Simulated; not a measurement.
A first try at an all-electron equation of state of ScPt, space group Pm-3m, using the program through its Python package.

The script, `eos_lapw_scpt.py`:
```python
# -*- coding: utf-8 -*-
"""E(V) of ScPt on LAPW."""

import dft
from ase.eos import EquationOfState
from ase.units import GPa
import numpy as np

vectors0 = np.array([
    [3.27, 0.0, 0.0],
    [0.0, 3.27, 0.0],
    [0.0, 0.0, 3.27],
])
sites = [
    ("Sc", (0.5, 0.5, 0.5)),
    ("Pt", (0.0, 0.0, 0.0)),
]


def build(cell):
    crystal = dft.Crystal(lattice=dft.Lattice(cell))
    for symbol, position in sites:
        crystal = crystal.atom(symbol, position)
    return crystal


def main():
    volumes, energies = [], []
    for scale in np.linspace(0.94, 1.06, 5):
        cell = vectors0 * scale ** (1 / 3)
        setup = (
            build(cell).calculation()
            .scf(tolerance=1e-09)
            .occupations(dft.OccupationsMethod.COLD, width=0.15)  # the run then minimises F = E - TS
            .functional("LDA")
            .kpoints(9, 9, 9)  # the mesh must be finer for metals
            .pseudopotentials("all_electron", lapw=True, basis_error=0.0005)
        )
        summary = setup.run(threads=1).report
        volumes.append(abs(np.linalg.det(cell)) / len(sites))
        energies.append(summary["free_energy_ev"] / len(sites))
        print(f"{scale:.3f} {volumes[-1]:9.4f} A^3/atom {energies[-1]:16.5f} eV/atom  (estimated basis error {1000 * summary['lapw_basis_errors']['total_ev_per_atom']:.2f} meV/atom)")
    v0, e0, bulk = EquationOfState(volumes, energies, eos="birchmurnaghan").fit()
    print(f"V0 = {v0:.4f} A^3/atom, B0 = {bulk / GPa:.1f} GPa")


if __name__ == "__main__":
    main()
```

`python eos_lapw_scpt.py` gives:
```text
Traceback (most recent call last):
  File "eos_lapw_scpt.py", line 48, in <module>
    main()
    ~~~~^^
  File "eos_lapw_scpt.py", line 32, in main
    build(cell).calculation()
    ~~~~~^^^^^^
  File "eos_lapw_scpt.py", line 21, in build
    crystal = dft.Crystal(lattice=dft.Lattice(cell))
                                     ~~~~~~~~~~~~~~^^^^^^
TypeError: Lattice.__init__() takes 1 positional argument but 2 were given
```

What is wrong, and how is it mended?

The fault: a lattice is made by Lattice.of, not by the class itself. The change:

```diff
--- before
+++ after
@@ -20,3 +20,3 @@
 def build(cell):
-    crystal = dft.Crystal(lattice=dft.Lattice(cell))
+    crystal = dft.Crystal(lattice=dft.Lattice.of(cell))
     for symbol, position in sites:
```

With that change:

```console
$ python eos_lapw_scpt.py
0.940   16.4339 A^3/atom    -260715.40165 eV/atom  (estimated basis error 0.10 meV/atom)
0.970   16.9584 A^3/atom    -260715.40709 eV/atom  (estimated basis error 0.10 meV/atom)
1.000   17.4829 A^3/atom    -260715.39635 eV/atom  (estimated basis error 0.10 meV/atom)
1.030   18.0074 A^3/atom    -260715.37192 eV/atom  (estimated basis error 0.10 meV/atom)
1.060   18.5319 A^3/atom    -260715.33594 eV/atom  (estimated basis error 0.09 meV/atom)
V0 = 16.8600 A^3/atom, B0 = 164.1 GPa
```

Caveats:
- All-electron totals depend on functional, relativistic treatment and basis; only differences at equal settings carry meaning.
- For a metal this k-point mesh is coarse: on a finer one energies can move by several to tens of meV an atom and pressures by half a GPa or more, differences at one mesh by less.
- Spin-orbit coupling, which matters for elements this heavy, is left out.
- The starting cell is as deposited in a crystallographic database; the results hold for this polymorph, which needn't be the stable one.
- Finished in 56 s on 1 thread of Arm Neoverse V2 (shared host), peak memory 0.42 GiB.
